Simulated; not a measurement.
**Ti₂O as a strained film**

Level of theory: DFT PBEsol, scalar-relativistic, plane waves, PAW. (420 eV cutoff, 24×24×12 k-mesh, Gaussian smearing of 0.10 eV, no spin polarisation)

Starting point, cell and atoms relaxed:

```
CELL_PARAMETERS angstrom
2.95295 0.00000 0.00000
-1.47648 2.55733 0.00000
0.00000 0.00000 4.72373
ATOMIC_POSITIONS crystal
Ti 0.66667 0.33333 0.26267
Ti 0.33333 0.66667 0.73733
O 0.00000 0.00000 0.00000
```

The a-b plane is strained alike in both directions, as on a substrate, while c and the atoms relax within the symmetry that the strain leaves. Stress is positive in compression; energies are free energies at the smearing used, per atom. In a metal the modulus and the response of c depend on the k mesh and the smearing, and in simple metals such as Al they can be off by tens of per cent.

```tsv
strain (%)	c (Å)	σ in plane (GPa)	ΔE (meV/atom)
-3.0	4.8262	12.06	25.65
-2.0	4.7912	7.74	11.09
-1.0	4.7572	3.70	2.68
+0.0	4.7237	0.01	0.00
+1.0	4.6908	-3.43	2.60
+2.0	4.6587	-6.61	10.11
+3.0	4.6289	-9.67	22.29
```

Question: Get the biaxial modulus twice, from the stresses and from the energies of the innermost pair.

Answer: From stress: M = −Δσ/Δε = (3.70 − (-3.43)) / 0.020 = 357 GPa. Two in-plane directions each store σε/2, so the energy density is Mε²: M = (mean ΔE)/(V ε²) = 2.64 meV / (11.891 Å³ × 0.010²) × 0.16022 GPa Å³/meV = 356 GPa. The two agree.

Question: How well does Mε², with M from the stresses, predict the outermost points?

Answer: 23.8 meV predicted against 25.7 computed at -3.0 %; 23.8 meV predicted against 22.3 computed at +3.0 %. Compression costs more than stretching, the usual sign of bonds that stiffen as they shorten.

Question: How does c respond, and up to what thickness can a film with 1 % or 2 % misfit stay coherent on a thick substrate?

Answer: c answers with ε_c = −0.70 ε. In an isotropic solid that ratio is 2ν/(1 − ν), so ν = r/(2 + r) = 0.26. A film of thickness h stores Mε²h per area, 35.7 mJ/m² per nm at 1 %. The Matthews–Blakeslee balance for pure edge misfit dislocations, h = b/(8πf(1 + ν)) × (ln(h/b) + 1), with b taken as the in-plane vector a = 2.95 Å, solved by iteration, gives 3.1 nm at f = 1 % and 1.1 nm at 2 %. This is an isotropic estimate in which the moduli cancel; the real Burgers vector, glide system, anisotropy and slow kinetics can shift it by a factor of a few, mostly upward.

Wall time of the runs with 3 atoms in the input, where recorded: PBEsol single point, 28 s on one thread of Arm Neoverse V2; PBEsol cell relaxation (6 runs), 1.9 to 3.4 min each on one thread of AMD EPYC 7R43 (Zen 3). Launch command: `dft run input.yaml --threads 1 --pin off --max-ram 2560MiB --backend cpu --events-out ev --progress --plain --runs-dir out`. Each time covers all that its run computed. The hosts were shared, and the program was a development build.
